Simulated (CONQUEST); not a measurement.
## HfO2 under changes of volume

One of the cells (11.152 Å³/atom); the others are scaled copies at fixed shape and fractional positions:

```
Hf O
1.0
     3.61685    0.00000    0.00000
     0.00000    3.61685    0.00000
     0.00000    0.00000    5.11500
Hf O
2 4
Direct
  0.00000 0.00000 0.00000
  0.50000 0.50000 0.50000
  0.00000 0.50000 0.25000
  0.50000 0.00000 0.75000
  0.00000 0.50000 0.75000
  0.50000 0.00000 0.25000
```

Measurements of this composition are mostly on another form, of space group No. 14.

```yaml
Program: CONQUEST 1.3
Functional: PBE
Potentials_or_basis: PseudoDojo NC LDA, SZ, grid of 60 × 60 × 72 points
k_mesh: 7 × 7 × 5
Occupations: fermi-dirac, width 0.027 eV
Spin: no spin polarisation
```

| volume (Å³/atom) | energy over the lowest point (meV/atom) | pressure (GPa) | gap on the mesh (eV) |
| --- | --- | --- | --- |
| 10.483 | ? | ? | ? |
| 10.706 | 0.00 | 0.8 | 2.68 |
| 10.929 | 2.95 | -4.7 | 2.63 |
| 11.152 | 12.60 | -9.1 | 2.59 |
| 11.375 | 28.96 | -14.0 | 2.55 |
| 11.598 | 51.18 | -17.8 | 2.51 |
| 11.821 | 78.01 | -21.0 | 2.47 |

Problem. What does the run at 10.483 Å³/atom give?

Solution. Energy over the lowest point 5.56 meV/atom; pressure 7.1 GPa; gap on the mesh 2.72 eV.

Worked out: A Birch-Murnaghan fit of order 3 (a polynomial in V^(-2/3)) to the other rows has its minimum at 10.74 Å³/atom with B0 = V·E''(V) = 274 GPa and B' = 4.7. It gives 5.38 meV/atom at 10.483 Å³/atom, against the run's 5.56, and -dE/dV = 7.0 GPa, against 7.1. A straight line through the other rows of the gap, of slope -2.09 eV per unit of ln V, extrapolates to 2.72 eV, against the run's 2.72.

Energies are extrapolated to zero smearing.

Caveats: the potentials were made for another functional, which shifts forces and pressure; the atomic basis is small; spin-orbit coupling is left out, which moves the levels of the heavy elements; an odd mesh through Γ misses points on the zone boundary, where band edges often lie; the basis of atomic orbitals isn't converged, which shifts pressures, moduli and gaps; the run breaks the cell's symmetry a little (some runs).

Cost: 7 timed runs behind this (PBE equation of state) took 29 to 33 s of wall time each (median 31 s), on one thread of AMD EPYC 9R45 (Zen 5). Launch command: `Conquest`. The hosts were shared with other jobs.
